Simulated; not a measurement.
# Zirconium, omega (AlB2-type) under revPBE: structure, energy and stiffness

Aim: take zirconium in the omega (AlB2-type) structure, relax it, solve it on a dense k-mesh, then scale the cell to 7 volumes from 88 to 112 % of the relaxed one and try a fit of the equation of state. Spin polarisation is left out. The k-meshes are 7×7×10 for the relaxation; 10×10×13 for the dense run; 8×8×11 for the volumes.

Method: DFT revPBE, plane waves (420 eV) with PAW, scalar-relativistic; the PAW data stem from PBE, with regenerated cores.

### 1 The starting structure

The structure is hexagonal, space group P6/mmm (No. 191). The conventional cell has a = 5.086 Å, b = 5.086 Å, c = 3.118 Å, α = 90.00°, β = 90.00°, γ = 120.00°. Zr (site symmetry 6/mmm) is surrounded by 14 Zr at 3.12 to 3.32 Å. Zr (site symmetry -6m2) is surrounded by 11 Zr at 2.94 to 3.32 Å.

Structure file:

```
CELL_PARAMETERS angstrom
5.08599 0.00000 0.00000
-2.54300 4.40460 0.00000
0.00000 0.00000 3.11771
ATOMIC_POSITIONS crystal
Zr 0.00000 0.00000 0.00000
Zr 0.33333 0.66667 0.50000
Zr 0.66667 0.33333 0.50000
```

### 2 Geometry optimisation

input.yaml

```yaml
crystal:
  lattice:
    - [5.085992629, 0.0, 0.0]
    - [-2.5429963145, 4.4045988202, 0.0]
    - [0.0, 0.0, 3.1177134816]
  atoms:
    - { symbol: Zr, position: [0.0, 0.0, 0.0] }
    - { symbol: Zr, position: [0.3333333333, 0.6666666667, 0.5] }
    - { symbol: Zr, position: [0.6666666667, 0.3333333333, 0.5] }
hamiltonian:
  xc: revpbe
  pseudopotentials:
    kind: paw
    paw:
      Zr: "pseudopotentials/Zr.paw"
basis:
  ecutwfc: 420
  fft_grid_basis: typed
kpoints:
  mp_grid: { grid: [7, 7, 10], shift: [0, 0, 0] }
magnetization:
  spin_polarized: false
scf:
  occupations: { method: fermi_dirac, width: 0.1 }
relax:
  max_steps: 60
  f_tol: 0.01
  cell: {}
```

After this run come: Single point on a dense mesh; At 88 % of the relaxed volume; At 92 % of the relaxed volume; At 96 % of the relaxed volume; At 100 % of the relaxed volume; At 104 % of the relaxed volume; At 108 % of the relaxed volume; At 112 % of the relaxed volume.

Q: Predict the outcome of this session. Wanted: space group; conventional cell; volume; shortest distance; gap on the mesh; relative to hcp; V₀, B₀, B₀′.

As calculated:

| quantity | value |
| --- | --- |
| space group (spins left aside) | P6/mmm (No. 191) |
| conventional cell | a = 5.077 Å, c = 3.162 Å (c/a = 0.623) |
| volume | 23.525 Å³/atom |
| shortest distance | 2.931 Å |
| gap on the mesh | none (levels filled in part) |
| relative to hcp | +3 meV/atom |
| V₀, B₀, B₀′ | 23.502 Å³/atom, 92 GPa, 3.5 |

In words: The relaxation enlarged the cell by 1.0 % in volume. It lies 3 meV/atom above the element's reference form at the same level (hcp, from a run of its own). Levels at the Fermi energy are filled in part, as in a metal. B₀ comes out at 92 GPa; letting shape and positions relax at each volume could only lower it. The symmetry was held, so the structure may be unstable against distortions that break it.

**Sources of the measured values.**

ω-Zirconium (P6/mmm): measured structure and compression

Q: Which phase is meant?
A: The hexagonal high-pressure phase, with three atoms per cell. Under hydrostatic loading it formed from cold-rolled α-Zr between about 5.4 and about 6.6 GPa, and it survived complete pressure release [1]. All values come from synchrotron X-ray diffraction on commercially pure zirconium in diamond anvil cells.

Q: How large is the cell at zero pressure?
A: Equation-of-state fits for material annealed at 600 °C give a = 5.0328 ± 0.0007 Å, c = 3.1324 ± 0.0004 Å and V = 68.711 ± 0.022 Å³ [2]. A cold-rolled sample in the same study has a about 0.1 % longer [2], a difference well beyond the fit errors. Another fit, for cold-rolled material, gives 34.306 Å³ "per formula unit" [1]; this matches half the cell, not one atom.

Q: How stiff is it?
A: Third-order Birch–Murnaghan fits give a zero-pressure bulk modulus of 102.4 GPa with a pressure derivative of 2.93 [1], and 101.6 ± 2 GPa with 3.29 ± 0.39 [2]. The two agree within the stated uncertainties.

Q: Is the compression isotropic?
A: Not quite. The initial linear compressibility is 0.00330 GPa⁻¹ along a and 0.00282 GPa⁻¹ along c, from quadratic approximations valid up to 20 GPa [1].

Q: What separates these values from a static calculation?
A: Thermal expansion and zero-point motion slightly enlarge the measured cell. They also lower the bulk modulus.

Sources

[1] "Tensorial stress-plastic strain fields in $\alpha$-$\omega$ Zr mixture, transformation kinetics, and friction in diamond anvil cell" (2022, arXiv:2212.13000)
[2] "Effect of initial microstructure on its evolution and $\alpha \rightarrow \omega$ phase transition in Zr under hydrostatic loading" (2023, arXiv:2301.10475)

Cost: 9 timed runs behind this (inputs of 3 atoms) needed 2.2 to 11 s of wall time each (median 3.2 s), on 2 threads of Arm Neoverse V1. Of these: revPBE equation of state (7 runs), 2.2 to 3.4 s each; revPBE relaxation, 11 s. This isn't a like-for-like benchmark. The hosts were shared, and the program was a development build.
